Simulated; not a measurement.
## Deforming YRh

```
Y Rh
1.0
     3.40700    0.00000    0.00000
     0.00000    3.40700    0.00000
     0.00000    0.00000    3.40700
Y Rh
1 1
Direct
  0.50000 0.50000 0.50000
  0.00000 0.00000 0.00000
```

Atom numbers follow the list: Y1, Rh2.

The cell is COD entry 2310893, as deposited and not checked against the literature; nothing was relaxed.

Theory: DFT, PBE, PAW with the program's default frozen-core files, scalar-relativistic.

Settings: a Γ-centred 11×11×11 k mesh, Fermi–Dirac smearing of 0.05 eV, cutoff 420 eV, no spin polarisation.

The unchanged cell is at 2.67 GPa.

In a metal, stresses and small energies carry noise from the k mesh.

x, y and z are the Cartesian axes of the cell as listed; fractional coordinates follow a strain, and an engineering shear is twice the off-diagonal strain component.

(1) One change gave: energy change +4.2 meV/atom; stress change (xx, yy, zz, yz, xz, xy) 0.12, 0.12, 0.20, 0.00, 0.00, 1.64 GPa, compression positive. Which change was it?
A. atom 2 (Rh) moved by (0.0000, 0.0000, 0.0800) Å
B. xy engineering shear strain of -4 %
C. equal xy, yz and zx engineering shear strains of +1 %

## Answers

(1) B. For equal xy, yz and zx engineering shear strains of +1 %: energy change +0.8 meV/atom; stress change (xx, yy, zz, yz, xz, xy) 0.03, 0.03, 0.03, -0.40, -0.40, -0.40 GPa, compression positive. For atom 2 (Rh) moved by (0.0000, 0.0000, 0.0800) Å: energy change +5.9 meV/atom; stress change (xx, yy, zz, yz, xz, xy) 0.22, 0.22, 0.08, 0.00, 0.00, 0.00 GPa, compression positive; change of the force on Rh2 (0.000, 0.000, -0.294) eV/Å.

Timing: 4 timed runs behind this (inputs of 2 atoms) took 6.7 to 11 s of wall time each, on one thread of Arm Neoverse V1 or Arm Neoverse V2. Launch command: `dft run input.yaml --threads 1 --pin off --max-ram 2048MiB --backend cpu --events-out ev --progress --plain --runs-dir out`. The hosts were shared, so the times are rough. The program was a development build.
